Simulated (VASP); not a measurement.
# Deformation potentials: which k mesh is enough?

VASP 6.6.1, deformation potentials. Wanted: valence deformation potential b within 0.03 eV.

For each material the setting was tightened step by step while the others stayed fixed. A value counts as enough if it and every tighter one keep the quantity within half of the tolerance of the tightest run.

| Material | Functional | k mesh (largest spacing, 1/Å) |
|---|---|---|
| PbTe (Fm-3m) | PBE | 6 × 6 × 6 (0.28) |
| InP (F-43m) | PBE | 5 × 5 × 5 (0.37) |
| GaAs (F-43m) | PBEsol | 5 × 5 × 5 (0.38) |
| CdSe (F-43m) | PBEsol | 4 × 4 × 4 (0.44) |
| ZnSe (F-43m) | LDA | 4 × 4 × 4 (0.48) |
| GaN (F-43m) | LDA | 5 × 5 × 5 (0.48) |
| ZnS (F-43m) | PBEsol | 4 × 4 × 4 (0.50) |
| Si (Fd-3m) | PBE | 4 × 4 × 4 (0.50) |

The spacing is the largest over the three reciprocal axes, with the factor 2π.

Timing: 8 timed runs behind this (inputs of 2 atoms) took 18 to 85 min of wall time each (median 37 min), on 2 MPI ranks of various AMD EPYC and Intel Xeon processors. The hosts were shared, so the times are rough.
